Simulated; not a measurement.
## Calculated electric field gradients for SO₂

The cell is an entry of the Crystallography Open Database (COD), ions relaxed with r2SCAN at fixed cell.

```
CELL_PARAMETERS angstrom
6.07000 0.00000 0.00000
0.00000 2.97000 3.07000
0.00000 -2.97000 3.07000
ATOMIC_POSITIONS crystal
S 0.00000 0.99657 0.99657
S 0.50000 0.49657 0.49657
O 0.13929 0.26975 0.96969
O 0.86071 0.96969 0.26975
O 0.36071 0.76975 0.46969
O 0.63929 0.46969 0.76975
```

Atom numbers follow the list; atoms alike are taken as one site, whose name carries the number of the first.

Level of theory: DFT, r2SCAN, plane waves and PAW, scalar-relativistic, 500 eV cutoff, Γ-centred 6×8×8 k-points, Fermi–Dirac smearing 0.01 eV.

Conventions: |V_zz| ≥ |V_yy| ≥ |V_xx|, η = (V_xx − V_yy)/V_zz, C_Q = eQV_zz/h. Directions are in the Cartesian axes of the cell vectors above, for the atom listed; none is given where the gradient is under 0.02 or η is above 0.95.

(1) Give the quadrupolar parameters of the distinct sites.

Answers

(1) 

```json
{"site": "S", "first atom": "1", "first shell": "2 O at 1.44 Å, angle 117°", "V_zz (10²¹ V/m²)": "-16.45", "η": "0.68", "direction of V_zz (x, y, z)": "0.00 0.00 1.00"}
{"site": "O", "first atom": "3", "first shell": "1 S at 1.44 Å", "V_zz (10²¹ V/m²)": "-11.19", "η": "0.13", "direction of V_zz (x, y, z)": "-0.28 -0.29 0.91"}
```

At S V_zz points along the bisector of its two bonds (within 1°).

The relaxation (4 steps) took 4.4 min of wall time (4.4 min of CPU time) and 0.71 GiB at its peak, on 1 thread of Arm Neoverse V1 (aarch64; 8 cores open to the job, memory cap 3.0 GiB, no GPU), a shared host with a load of 0.7 a core.
